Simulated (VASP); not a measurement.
**GeP under changes of volume**

One of the cells (18.205 Å³/atom); the others are scaled copies at fixed shape and fractional positions:

```
CELL_PARAMETERS angstrom
-1.77849 1.77849 2.87783
1.77849 -1.77849 2.87783
1.77849 1.77849 -2.87783
ATOMIC_POSITIONS crystal
Ge 0.00527 0.00527 0.00000
P 0.42173 0.42173 0.00000
```

The cell comes from a database or a generator and needn't be the stable form of this composition.

* Program: VASP 6.6.1
* Functional: PBE
* Potentials or basis: VASP PAW PBE potentials, release 64 (Ge_d, P)
* Cutoff: 520 eV
* k mesh: 11 × 11 × 11
* Occupations: fermi-dirac, width 0.05 eV
* Spin: no spin polarisation

```csv
volume (Å³/atom),energy over the lowest point (meV/atom),pressure (GPa),largest force (eV/Å)
16.777,?,?,?
17.134,23.27,6.4,0.291
17.491,11.23,4.3,0.226
18.205,0.00,0.7,0.109
18.562,0.24,-0.9,0.056
18.919,3.88,-2.4,0.008
```

**Question.** What does the run at 16.777 Å³/atom give?

**Answer.** Energy over the lowest point 40.36 meV/atom; pressure 8.9 GPa; largest force 0.360 eV/Å.

Worked out: A Birch-Murnaghan fit of order 3 (a polynomial in V^(-2/3)) to the other rows has its minimum at 18.36 Å³/atom with B0 = V·E''(V) = 84 GPa and B' = 3.1 at fixed shape and positions, which overstates the stiffness. It gives 40.11 meV/atom at 16.777 Å³/atom, against the run's 40.36, and -dE/dV = 8.7 GPa, against 8.9.

Energies are extrapolated to zero smearing.

Cost: 6 timed runs behind this (PBE equation of state; inputs of 2 atoms) took 78 s to 2.3 min of wall time each (median 1.7 min), on one MPI rank of AMD EPYC 7R43 (Zen 3). Launch command: `mpirun -np 1 vasp_std > vasp.out`. The hosts were shared with other jobs.
